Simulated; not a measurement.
# TiMo: equation of state with PBEsol

Crystal: TiMo.

```
Mo Ti
1.0
     1.59357   -2.36042    0.00000
     1.59357    2.36042    0.00000
     0.00000    0.00000    4.25072
Mo Ti
1 1
Cartesian
  0.0000 0.0000 0.0000
  1.5936 0.0000 2.1254
```

The cell comes from a database or a generator and needn't be the stable form of this composition.

- Program: an electronic-structure code
- Task: equation of state
- Functional: PBEsol
- Potentials or basis: all-electron LAPW, scalar-relativistic
- Basis error allowed: 0.001 eV/atom
- k mesh: 10 × 10 × 6
- Occupations: fermi-dirac, width 0.05 eV
- Spin: no spin polarisation

* Equilibrium volume: 15.40 Å³/atom
* Bulk modulus at fixed shape and positions: 188 GPa
* Pressure derivative of the bulk modulus: 3.8

Energy against volume, from the lowest point:
```tsv
volume (Å³/atom)	energy (meV/atom)
15.030	5.21
15.350	0.00
15.669	2.70
15.989	12.57
16.309	28.92
16.629	51.15
16.948	78.69
```

All runs of the series together: 2.2 min on 1 thread of Intel(R) Xeon(R) Platinum 8488C (Sapphire Rapids) (shared host).

Caveat: the cell was scaled at fixed shape and fractional positions, which overstates the stiffness of a crystal with free parameters, most of all of layers and chains.
